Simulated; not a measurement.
# Quadrupolar parameters in VGaTe₂O₈

The cell is a measured structure from the Crystallography Open Database (COD), its atoms then relaxed with PBE in this cell.

```yaml
crystal:
  lattice:
    - [7.91980, 0.00000, 0.00000]
    - [0.00000, 4.91690, 0.00000]
    - [-6.82627, 0.00000, 16.39467]
  atoms:
    - { symbol: V, position: [0.71964, 0.71925, 0.07230] }
    - { symbol: V, position: [0.28036, 0.21925, 0.42770] }
    - { symbol: V, position: [0.28036, 0.28075, 0.92770] }
    - { symbol: V, position: [0.71964, 0.78075, 0.57230] }
    - { symbol: Ga, position: [0.01490, 0.23294, 0.17529] }
    - { symbol: Ga, position: [0.98510, 0.73294, 0.32471] }
    - { symbol: Ga, position: [0.98510, 0.76706, 0.82471] }
    - { symbol: Ga, position: [0.01490, 0.26706, 0.67529] }
    - { symbol: Te, position: [0.33886, 0.75038, 0.27964] }
    - { symbol: Te, position: [0.66114, 0.25038, 0.22036] }
    - { symbol: Te, position: [0.66114, 0.24962, 0.72036] }
    - { symbol: Te, position: [0.33886, 0.74962, 0.77964] }
    - { symbol: Te, position: [0.20564, 0.66223, 0.06801] }
    - { symbol: Te, position: [0.79436, 0.16223, 0.43199] }
    - { symbol: Te, position: [0.79436, 0.33777, 0.93199] }
    - { symbol: Te, position: [0.20564, 0.83777, 0.56801] }
    - { symbol: O, position: [0.24510, 0.05517, 0.21079] }
    - { symbol: O, position: [0.75490, 0.55517, 0.28921] }
    - { symbol: O, position: [0.75490, 0.94483, 0.78921] }
    - { symbol: O, position: [0.24510, 0.44483, 0.71079] }
    - { symbol: O, position: [0.03249, 0.40186, 0.07457] }
    - { symbol: O, position: [0.96751, 0.90186, 0.42543] }
    - { symbol: O, position: [0.96751, 0.59814, 0.92543] }
    - { symbol: O, position: [0.03249, 0.09814, 0.57457] }
    - { symbol: O, position: [0.77313, 0.43145, 0.13915] }
    - { symbol: O, position: [0.22687, 0.93145, 0.36085] }
    - { symbol: O, position: [0.22687, 0.56855, 0.86085] }
    - { symbol: O, position: [0.77313, 0.06855, 0.63915] }
    - { symbol: O, position: [0.89449, 0.05785, 0.24850] }
    - { symbol: O, position: [0.10551, 0.55785, 0.25150] }
    - { symbol: O, position: [0.10551, 0.94215, 0.75150] }
    - { symbol: O, position: [0.89449, 0.44215, 0.74850] }
    - { symbol: O, position: [0.90115, 0.93237, 0.09546] }
    - { symbol: O, position: [0.09885, 0.43237, 0.40454] }
    - { symbol: O, position: [0.09885, 0.06763, 0.90454] }
    - { symbol: O, position: [0.90115, 0.56763, 0.59546] }
    - { symbol: O, position: [0.37273, 0.58305, 0.17894] }
    - { symbol: O, position: [0.62727, 0.08305, 0.32106] }
    - { symbol: O, position: [0.62727, 0.41695, 0.82106] }
    - { symbol: O, position: [0.37273, 0.91695, 0.67894] }
    - { symbol: O, position: [0.34127, 0.40012, 0.03123] }
    - { symbol: O, position: [0.65873, 0.90012, 0.46877] }
    - { symbol: O, position: [0.65873, 0.59988, 0.96877] }
    - { symbol: O, position: [0.34127, 0.09988, 0.53123] }
    - { symbol: O, position: [0.55116, 0.88026, 0.08377] }
    - { symbol: O, position: [0.44884, 0.38026, 0.41623] }
    - { symbol: O, position: [0.44884, 0.11974, 0.91623] }
    - { symbol: O, position: [0.55116, 0.61974, 0.58377] }
```

Sites (sets of like atoms) are named by element and the number of their first atom in this list.

Computed with an electronic-structure code: DFT, PBE, plane waves and PAW, scalar-relativistic, 420 eV cutoff, Γ-centred 3×4×2 k-points, Fermi–Dirac smearing 0.02 eV.

Conventions: |V_zz| ≥ |V_yy| ≥ |V_xx|, η = (V_xx − V_yy)/V_zz, C_Q = eQV_zz/h. Directions are in the Cartesian axes of the cell vectors above, for the atom listed; none is given where the gradient is under 0.02 or η is above 0.95.

Q: Give the quadrupolar parameters of the distinct sites.

A: 

```csv
site,first atom,first shell,V_zz (10²¹ V/m²),η,"direction of V_zz (x, y, z)"
V,1,4 O at 1.63–1.81 Å; also 1 O at 2.92 Å,2.93,0.67,0.22 -0.37 0.90
Ga,5,6 O at 1.90–2.07 Å,-4.09,0.58,0.80 -0.54 0.26
Te9,9,4 O at 1.90–2.15 Å; also 1 O at 2.67 Å,-47.4,0.34,0.63 -0.33 0.70
Te13,13,3 O at 1.91–1.94 Å,-45.9,0.04,0.07 0.93 -0.36
O17,17,"1 Te at 1.90 Å, 1 Ga at 1.90 Å, angle 132°",12.33,0.44,-0.36 0.73 -0.58
O21,21,"1 Te at 1.91 Å, 1 Ga at 2.02 Å, angle 129°; also 1 Te at 2.53 Å, 1 V at 2.92 Å",10.63,0.76,0.73 0.67 -0.16
O25,25,"1 V at 1.79 Å, 1 Ga at 2.02 Å, 1 Te at 2.15 Å",-5.32,0.52,0.23 0.60 0.77
O29,29,"1 Te at 1.96 Å, 2 Ga at 2.04–2.07 Å; also 1 V at 3.34 Å",-10.92,0.74,0.14 0.63 0.76
O33,33,"1 V at 1.70 Å, 1 Ga at 2.01 Å, angle 137°; also 1 Te at 2.95 Å",3.33,0.76,0.50 0.58 0.64
O37,37,"2 Te at 1.94–2.08 Å, angle 122°; also 1 Te at 2.67 Å, 1 Ga at 3.30 Å",10.73,0.84,0.07 -0.06 1.00
O41,41,"1 V at 1.81 Å, 1 Te at 1.94 Å, angle 126°",10.25,0.28,-0.61 0.68 0.40
O45,45,1 V at 1.63 Å; also 2 Te at 2.85–2.89 Å,-1.56,0.25,-0.07 0.98 0.19
```

At Te13, O25 and O29 V_zz stands upright on the plane through its three neighbours (within 10°) in each case. At Ga V_zz points along its shortest bond, to O (within 6°). At O17 V_zz runs parallel to the line that joins its two neighbours (within 12°).

Without spin–orbit coupling the gradients at and beside Te can be off by some per cent, at some sites by more.

The relaxation (8 steps) took 7.2 min of wall time (28 min of CPU time) and 4.3 GiB at its peak, on 4 threads of Arm Neoverse V1 (aarch64; 8 cores open to the job, memory cap 8.0 GiB, no GPU), a shared host with a load of 0.4 a core.
